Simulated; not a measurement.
## LaS under changes of volume

One of the cells (25.077 Å³/atom); the others are scaled copies at fixed shape and fractional positions:

```xyz
2
Lattice="0.0000 2.9270 2.9270 2.9270 0.0000 2.9270 2.9270 2.9270 0.0000" Properties=species:S:1:pos:R:3 pbc="T T T"
La    0.0000    0.0000    0.0000
S     2.9270    2.9270    2.9270
```

- Program: an electronic-structure code
- Functional: LDA
- Potentials or basis: built-in PAW
- Cutoff: 420 eV (not typed: the program's choice for these potentials)
- k mesh: 8 × 8 × 8
- Occupations: fermi-dirac, width 0.05 eV
- Spin: no spin polarisation

```csv
volume (Å³/atom),energy over the lowest point (meV/atom),pressure (GPa)
23.572,2.22,1.8
24.074,0.00,-0.3
24.575,3.90,-2.1
25.077,13.25,-3.8
25.578,27.47,-5.2
26.080,?,?
26.581,68.42,-7.7
```

Problem. What does the run at 26.080 Å³/atom give?

Solution. Energy over the lowest point 46.02 meV/atom; pressure -6.5 GPa.

Worked out: A Birch-Murnaghan fit of order 3 (a polynomial in V^(-2/3)) to the other rows has its minimum at 24.00 Å³/atom with B0 = V·E''(V) = 95 GPa and B' = 4.5. It gives 46.03 meV/atom at 26.080 Å³/atom, against the run's 46.02, and -dE/dV = -6.6 GPa, against -6.5.

Energies are extrapolated to zero smearing.

Caveats: the PAW data sets come from PBE, with cores solved anew for the run's functional, which leaves a small shift of forces and pressure.

Run times: 7 timed runs behind this (LDA single point; inputs of 2 atoms) needed 1.1 to 2.5 s of wall time each (median 1.3 s), on 2 threads of AMD EPYC 7R13 (Zen 3). Launch command: `dft run input.yaml --threads 2 --pin off --max-ram 5632MiB --backend cpu --events-out ev --progress --plain --runs-dir out`. The hosts were shared with other jobs. The program was a development build.
